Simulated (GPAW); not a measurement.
Runs of GPAW 26.7.0 on TaN. It takes space group P6_3/mmc (No. 194, hexagonal). Conventional cell: a = 2.922 Å, b = 2.922 Å, c = 5.917 Å, α = 90.00°, β = 90.00°, γ = 120.00°. Around Ta (site symmetry -3m) lie 6 N at 2.24 Å. Around N (site symmetry -6m2) lie 6 Ta at 2.24 Å. The cell comes from a database or a generator and needn't be the stable form of this composition.

```tsv
task	level	potentials or basis	spin	cell	k mesh	band path	band points	optimizer	fmax	max steps	gap on the mesh (eV)	pressure (GPa)
band structure	revPBE	the program's PAW data sets (release 1.2.1) made for this functional, pw	off	as given	10 × 10 × 5	GMKGALHA,LM,KH	100	-	-	-	-	(a)
relaxation of cell and atoms	LDA	the program's PAW data sets (release 1.2.1) made for this functional, pw	off	relaxed to 5 GPa	7 × 7 × 4	-	-	BFGS	0.02 eV/Å	60	none	4.9
relaxation of cell and atoms	LDA	the program's PAW data sets (release 1.2.1) made for this functional, pw	off	relaxed to 10 GPa	7 × 7 × 4	-	-	BFGS	0.02 eV/Å	60	none	9.9
band structure	r2SCAN	GPAW PAW data sets (gpaw-data 1.2.1), pw	SOC, no magnetisation	as given	7 × 7 × 4	GMKGALHA,LM,KH	100	-	-	-	-	-5.4
band structure	BLYP	PAW data sets generated in the run's folder for this functional, pw	off	as given	10 × 10 × 5	GMKGALHA,LM,KH	100	-	-	-	-	7.6
```

Alike in all rows: cutoff (eV) 800; smearing fermi-dirac 0.05 eV.

Problem. Fill in the values left out.

Solution. (a) 2.7.

Caveats: spin-orbit coupling is left out, which moves the levels of the heavy elements (some runs); the real-space grid changes only in steps as the cell moves (some runs); spin-orbit coupling was added after a scalar SCF, so levels and gaps hold it while energy, forces, pressure and moments don't (some runs); this program's spin-orbit splittings come out too wide for heavy elements (some runs); the PAW data sets were made with another functional, which shifts forces and pressure a little (some runs).

A k mesh can miss the band edges, and rows without SOC leave out spin-orbit coupling on Ta.

A gap of «none» marks a metal or a gap under the smearing width.

Wall-clock times with 4 atoms in the input: BLYP band structure, 2.6 min; revPBE band structure, 3 min; LDA cell relaxation (2 runs), 3.1 to 3.2 min each; r2SCAN band structure, 5.5 min. They ran on one thread of Arm Neoverse V1. Each time covers all that its run computed. The hosts were shared with other jobs.
